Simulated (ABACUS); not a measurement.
GaAs: single point with PBE

Crystal: GaAs.

```
CELL_PARAMETERS angstrom
2.67506 0.00000 0.00000
0.00000 5.26948 0.00000
0.00000 0.00000 2.82210
ATOMIC_POSITIONS crystal
As 0.00000 0.00000 0.00061
Ga 0.00000 0.50000 0.64939
```

Measurements of this composition are mostly on another form, of space group No. 216.

```
Program             : ABACUS 3.10.1
Task                : single point
Functional          : PBE
Potentials or basis : PseudoDojo NC FR 0.4 PBE standard
Cutoff              : 1361 eV
Density cutoff      : 5442 eV
Basis               : DZP LCAO (the cutoffs set its grid)
k mesh              : 6 × 3 × 5
Occupations         : fermi-dirac, width 0.05 eV
Spin                : no spin polarisation
```

```yaml
Pressure: 1.1 GPa
Largest_force: 0.028 eV/Å
Band_gap_on_the_k_mesh: none (metal or under the smearing width)
```

Forces in eV/Å, atoms in the order of the input:
```
As   0.000  0.000  0.028
Ga   0.000  0.000 -0.028
```

Stress tensor (GPa, compression positive):
```
-2.53  0.00  0.00
 0.00 -0.03  0.00
 0.00  0.00  5.83
```

Levels at points of the mesh, in eV from the Fermi level:
```
           k point  band 10  band 11  band 12  band 13  band 14  band 15  band 16  band 17  band 18  band 19
(0.00, 0.00, 0.00)   -14.51   -13.61    -7.51    -5.35     4.04     5.89     7.31     8.03    10.26    11.41
(0.50, 0.00, 0.00)   -14.54   -10.13    -5.97    -2.91    -2.24    -1.46     3.73     6.35    10.29    11.67
```

Wall time 16 s on 4 MPI ranks on AMD EPYC 7R43 64-Core Processor (Zen 3), with other jobs on the host, peak memory 0.44 GiB a rank.

Caveat: the k mesh is coarse (spacing up to 0.45 Å⁻¹), so the values aren't converged; the atomic orbitals were generated for these runs and aren't a published set; the basis of atomic orbitals isn't converged, which shifts pressures, moduli and gaps.
